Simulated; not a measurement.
**Ga: the effect of functional**

The system is Ga.

```
Ga
1.0
     2.75977    0.00000    0.00000
     0.00000    3.25958    0.00000
    -1.33441    0.00000    3.96349
Ga
2
Direct
  0.13460 0.75000 0.77017
  0.86540 0.25000 0.22983
```

This isn't the form of Ga at room conditions, which is orthorhombic.

The cell isn't the ideal one: volume scaled by 0.98.

Alike in all runs:

- Program: an electronic-structure code
- Task: single point
- Potentials or basis: all-electron LAPW, scalar-relativistic
- Basis error allowed: 0.001 eV/atom
- k mesh: 10 × 8 × 7
- Occupations: fermi-dirac, width 0.05 eV
- Spin: no spin polarisation

```tsv
functional	cutoff	pressure (GPa)	largest force (eV/Å)
LDA	256 eV (chosen from the basis error)	?	?
PBEsol	255 eV (chosen from the basis error)	0.6	0.08
r2SCAN	255 eV (chosen from the basis error)	1.2	0.06
```

Task: What does the run with functional LDA give?

Result: Pressure -1.6 GPa; largest force 0.07 eV/Å.

Wall times with 2 atoms in the input: LDA single point, 24 s; PBEsol single point, 24 s; r2SCAN single point, 28 s. They ran on one thread of AMD EPYC 7R43 (Zen 3). The times give a sense of scale, and aren't a controlled comparison. The hosts were shared, so the times are rough. The program was a development build.
